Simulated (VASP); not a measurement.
Ta2C:

```xyz
3
Lattice="3.1059 0.0000 0.0000 -1.5530 2.6898 0.0000 0.0000 0.0000 4.9464" Properties=species:S:1:pos:R:3 pbc="T T T"
Ta    1.5530    0.8966    3.6999
Ta    0.0000    1.7932    1.2465
C     0.0000    0.0000    0.0000
```

```yaml
Program: VASP 6.6.1
Task: single point
Functional: PBE
Potentials_or_basis: VASP PAW PBE potentials, release 64 (Ta_pv, C)
Cutoff: 900 eV
k_mesh: 18 × 18 × 10
Occupations: gaussian, width 0.05 eV
Spin: no spin polarisation
```

On this cell: pressure 4.4 GPa; largest force 0.253 eV/Å; band gap on the k mesh none (metal or under the smearing width).

The same run follows on a disturbed copy (grid = ENCUT=900 k=18x18x10 ISMEAR=0 SIGMA=0.05 PREC=Accurate EDIFF=1e-08 LREAL=False ADDGRID=False LASPH=True; atoms moved at random, drawn with an rms of 0.1 Å):

```
Ta C
1.0
     3.10590    0.00000    0.00000
    -1.55295    2.68979    0.00000
     0.00000    0.00000    4.94640
Ta C
2 1
Direct
  0.66594 0.35233 0.75167
  0.33682 0.63974 0.24131
  0.00966 0.01754 0.00139
```

Problem. What does the disturbed cell give?

Solution. The energy (extrapolated to zero smearing) moves by +57.5 meV/atom; pressure 8.7 GPa; largest force 2.458 eV/Å; band gap on the k mesh none (metal or under the smearing width).

Forces on the atoms (eV/Å):
```
Ta   0.474 -0.132 -1.265
Ta  -0.568  1.495  1.866
C    0.093 -1.363 -0.602
```

Stress tensor (GPa, compression positive):
```
 6.72  0.21 -2.57
 0.21  9.89  5.52
-2.57  5.52  9.48
```

Cost: of two timed runs behind this (PBE single point; inputs of 3 atoms), the shorter took 12 min of wall time and the longer 57 min, on one MPI rank of AMD EPYC 7R43 (Zen 3). Launch command: `mpirun -np 1 vasp_std > vasp.out`. The hosts were shared, so the times are rough.
